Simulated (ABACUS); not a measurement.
Ge:

```
CELL_PARAMETERS angstrom
0.00000 2.82891 2.82891
2.82891 0.00000 2.82891
2.82891 2.82891 0.00000
ATOMIC_POSITIONS crystal
Ge 0.75000 0.75000 0.75000
Ge 0.50000 0.50000 0.50000
```

Base run:

- Program: ABACUS 3.10.1
- Functional: MS2
- Potentials or basis: SG15 ONCV 1.2 PBE
- Cutoff: 1238 eV
- Density cutoff: 4952 eV
- Basis: plane waves
- k mesh: 5 × 5 × 5
- Occupations: fermi-dirac, width 0.05 eV
- Spin: no spin polarisation

Its results: band gap on the k mesh 0.72 eV, direct; pressure 39.8 GPa.

Q: After a change of settings the same cell gave: band gap on the k mesh none (metal or under the smearing width); pressure -1.1 GPa. Which change was it?
A. functional from MS2 to M06-L
B. functional from MS2 to r2SCAN
C. functional from MS2 to PW91; cutoff from 1238 eV to 1075 eV; density cutoff from 4952 eV to 4299 eV; k mesh from 5 × 5 × 5 to 6 × 6 × 6

A: B.

Caveats: some runs use coarse meshes; the potentials were made for another functional, which shifts forces and pressure; the pressure on the cell as given is tens of GPa (some runs); an odd mesh through Γ misses points on the zone boundary, where band edges often lie (some runs); this crystal is a semiconductor, whose small gap the functional closes, so the metal is an error of the method (some runs).

Not every run made on this cell is shown here.

Wall time of the runs with 2 atoms in the input: PW91 band structure, 6.5 s; MS2 band structure, 21 s; M06-L band structure, 22 s; r2SCAN band structure, 31 s. They ran on 4 MPI ranks of Intel Xeon 6975P-C (Granite Rapids) or Intel Xeon Platinum 8259CL (Skylake/Cascade Lake). The times give a sense of scale, and aren't a controlled comparison. The hosts were shared, so the times are rough.
